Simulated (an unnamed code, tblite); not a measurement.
Cs2NaYBr6: GFN1-xTB, run from Python

These are simulated results from tblite 0.8.0, not measurements. The cell began as a measured structure and was relaxed with r2SCAN in plane waves (unnamed code). All runs are without spin polarisation.

It is cubic, Fm-3m (No. 225); a = 11.339 Å in the conventional setting, 36.45 Å³ an atom. Around Cs lie 12 Br at 4.01 Å; around Na lie 6 Br at 2.89 Å; around Y lie 6 Br at 2.78 Å; around Br lie 1 Y at 2.78 Å and 1 Na at 2.89 Å and 4 Cs at 4.01 Å.

tblite solves periodic systems at the zone centre alone, so the script builds a cluster of 1×1×1 conventional cells (40 atoms), which folds in a coarse mesh of k points.

The script, run.py:

```python
import json
from ase import Atoms
from ase.build import make_supercell
from ase.units import Bohr, GPa, Hartree
from tblite.interface import Calculator

atoms = Atoms(['Cs', 'Cs', 'Na', 'Y', 'Br', 'Br', 'Br', 'Br', 'Br', 'Br'],
              cell=[[0.0, 5.6697156, 5.6697156], [5.6697156, 0.0, 5.6697156], [5.6697156, 5.6697156, 0.0]],
              scaled_positions=[[0.25, 0.25, 0.25], [0.75, 0.75, 0.75], [0.5, 0.5, 0.5], [0.0, 0.0, 0.0], [0.754761964, 0.245238036, 0.245238036], [0.245238036, 0.754761964, 0.245238036], [0.245238036, 0.754761964, 0.754761964], [0.754761964, 0.245238036, 0.754761964], [0.245238036, 0.245238036, 0.754761964], [0.754761964, 0.754761964, 0.245238036]],
              pbc=True)
cluster = make_supercell(atoms, [[-1, 1, 1], [1, -1, 1], [1, 1, -1]])
calc = Calculator('GFN1-xTB', cluster.numbers, cluster.positions / Bohr, lattice=cluster.cell[:] / Bohr, periodic=cluster.pbc)
calc.set('temperature', 0.02 / Hartree)
calc.set('max-iter', 150)
res = calc.singlepoint()
levels = res.get('orbital-energies') * Hartree
nv = round(res.get('orbital-occupations').sum() / 2)
cells = len(cluster) // len(atoms)
out = {'energy_per_cell': res.get('energy') * Hartree / cells, 'homo': levels[nv - 1], 'lumo': levels[nv],
       'stress': (-res.get('virial') * Hartree / cluster.get_volume() / GPa).tolist(), 'charges': res.get('charges')[:len(atoms)].tolist(), 'electrons': 2 * nv / cells}
json.dump(out, open('results.json', 'w'))
for key, value in out.items():
    print(key, value)
```

Command: `python run.py`.

What it printed:

```
------------------------------------------------------------
  cycle        total energy    energy error   density error
------------------------------------------------------------
      1     -102.5578685732  -1.0245310E+02   6.1869813E-01
      2     -90.41404949921   1.2143819E+01   3.7495768E-01
      3      734.1938175363   8.2460787E+02   1.5367870E+00
      4      251.0786028031  -4.8311521E+02   9.0022470E-01
      5      545.6204311632   2.9454183E+02   1.0049258E+00
      6     -79.59441818754  -6.2521485E+02   1.9399931E-01
      7     -97.65876758773  -1.8064349E+01   9.6840507E-02
      8     -103.3376875244  -5.6789199E+00   3.0165485E-02
      9     -103.9534128492  -6.1572532E-01   3.6267260E-03
     10     -103.9036419266   4.9770923E-02   8.6935284E-03
     11     -103.9500543109  -4.6412384E-02   2.4553059E-03
     12     -103.9528809774  -2.8266666E-03   1.3662356E-03
     13     -103.9536799030  -7.9892557E-04   8.0231983E-04
     14     -103.9540922207  -4.1231776E-04   8.5553858E-05
     15     -103.9540904946   1.7261764E-06   8.0661155E-05
     16     -103.9540919202  -1.4255854E-06   3.9678542E-05
     17     -103.9540926655  -7.4534226E-07   1.7534163E-05
------------------------------------------------------------

energy_per_cell -707.1837360834479
homo 31.147389374051702
lumo 32.74455828510925
stress [[-2.5549042641742292, -0.001044994933142992, -0.0010449949330556905], [-0.0010449949331429941, -2.5549042641742283, -0.0010449949331310486], [-0.0010449949330557143, -0.00104499493313105, -2.5549042641740383]]
charges [0.705228498573437, 0.7040809038381309, 0.6005147611728487, 0.5670839535981727, -0.4285266780427052, -0.4285266780428217, -0.42851356388178824, -0.42851356388187894, -0.42852667804291344, -0.4285135638819334]
electrons 48.0
```

The cycle table is in hartree for the whole cluster, and the lines after it are in eV (the energy for one cell). The printed stress is in GPa and positive in compression, and the pressure is its mean diagonal.

GFN1-xTB gives a gap of 1.60 eV. On the same cell, plane-wave PBE (unnamed code, 4×4×4 k points and the special points) gives a gap of 4.22 eV and r2SCAN a gap of 4.73 eV; on shared hosts these took about 15 and 30 core-seconds on the 10-atom cell. Spin-orbit coupling, left out in all these runs, can cut or reorder the gap by tenths of an eV, up to about 1 eV with Pb or Bi. xTB was fitted to molecules, so gaps, charges and pressures of solids can be far off, and the gap also depends on the size of the cluster.

The same script was run on cells scaled at fixed shape and fractional coordinates:

```tsv
volume (Å³/atom)	energy (meV/atom)	pressure (GPa, positive in compression)	gap (eV)
32.08	-39.4	0.05	2.14
34.26	-28.4	-1.53	1.85
36.45	0.0	-2.55	1.60
38.64	39.8	-3.22	1.38
40.83	87.0	-3.66	1.20
```

A Birch-Murnaghan fit puts the minimum at 32.11 Å³/atom, 11.9 % below the given cell, with a bulk modulus of 27.8 GPa at fixed shape.

xTB was fitted mostly to molecules, and a small cluster samples few k points, so gaps, pressures and kinks along a curve can be far from a solid's.

The runs are scalar-relativistic, without spin-orbit coupling.
